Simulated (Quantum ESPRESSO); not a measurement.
# SnS under changes of volume

One of the cells (24.863 Å³/atom); the others are scaled copies at fixed shape and fractional positions:

```
Sn S
1.0
     2.07400   -5.74000    0.00000
     2.07400    5.74000    0.00000
     0.00000    0.00000    4.17700
Sn S
2 2
Direct
  0.12000 0.88000 0.75000
  0.88000 0.12000 0.25000
  0.34900 0.65100 0.75000
  0.65100 0.34900 0.25000
```

Measurements of this composition are mostly on another form, of space group No. 62.

```yaml
Program: Quantum ESPRESSO 7.5
Functional: LDA
Potentials_or_basis: GBRV 1.5 LDA
Cutoff: 925 eV
Density_cutoff: 7401 eV
k_mesh: 7 × 7 × 7
Occupations: fermi-dirac, width 0.05 eV
Spin: no spin polarisation
```

```tsv
volume (Å³/atom)	energy over the lowest point (meV/atom)	pressure (GPa)	gap on the mesh (eV)
23.371	0.00	-2.7	0.58
23.869	9.92	-3.9	0.66
24.366	23.28	-4.9	0.73
24.863	39.68	-5.9	0.80
25.360	58.79	-6.7	0.86
25.858	80.31	-7.4	0.92
26.355	?	?	?
```

Q: What does the run at 26.355 Å³/atom give?

A: Energy over the lowest point 103.96 meV/atom; pressure -8.0 GPa; gap on the mesh 0.97 eV.

Worked out: A Birch-Murnaghan fit of order 3 (a polynomial in V^(-2/3)) to the other rows has no minimum within the range. It gives 103.89 meV/atom at 26.355 Å³/atom, against the run's 103.96, and -dE/dV = -7.9 GPa, against -8.0. A straight line through the other rows of the gap, of slope 3.35 eV per unit of ln V, extrapolates to 0.99 eV, against the run's 0.97.

Energies are extrapolated to zero smearing.

Caveats: spin-orbit coupling is left out, which moves the levels of the heavy elements; an odd mesh through Γ misses points on the zone boundary, where band edges often lie; the cell was measured hot, at 905 K.

Time and hardware: 7 timed runs behind this (LDA single point; inputs of 4 atoms) took 84 s to 1.8 min of wall time each (median 1.8 min), on 2 MPI ranks of AMD EPYC 9R14 (Zen 4). Launch command: `OMP_NUM_THREADS=1 mpirun -n 2 pw.x -nk 2 -in pw.in > pw.out`. The hosts were shared, so the times are rough.
